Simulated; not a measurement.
**Two states of CrF₃**

```
CELL_PARAMETERS angstrom
4.67641 0.00000 0.00000
-2.33820 1.34996 4.42684
-2.33820 -4.04989 0.00000
ATOMIC_POSITIONS crystal
Cr 0.00000 0.00000 0.00000
Cr 0.00000 0.50000 0.50000
F 0.16000 0.75000 0.25000
F 0.84000 0.75000 0.59000
F 0.50000 0.75000 0.91000
F 0.84000 0.25000 0.75000
F 0.16000 0.25000 0.41000
F 0.50000 0.25000 0.09000
```

Level: LDA; 420 eV; 5×5×5 Γ-centred mesh; fermi-dirac occupations (width 0.0237 eV); the program, fixed geometry.

State A: Cr1 up, Cr2 down (collinear spin). State B: Cr1 up, Cr2 up (collinear spin).

Q: Compare the two self-consistent states.

A: State B is lower by 2.0 meV an atom at zero smearing.

```
state  free energy (meV/atom)  largest moment in a small sphere (μB)  net moment (μB/cell)  gap on mesh (eV)  pressure (GPa)  largest force (eV/Å)
    A                     2.0                                   2.26                  0.00              1.47            -4.1                  0.41
    B                     0.0                                   2.35                  6.00              1.06            -3.1                  0.32
```

Origin: a database entry at a rescaled volume. Caveats: an odd or shifted mesh can miss the band edges, so this level's true gap may be smaller.

Timing: of two timed runs behind this (inputs of 8 atoms), the shorter took 83 s of wall time and the longer 84 s, on one thread (processor not recorded). The program was a development build.
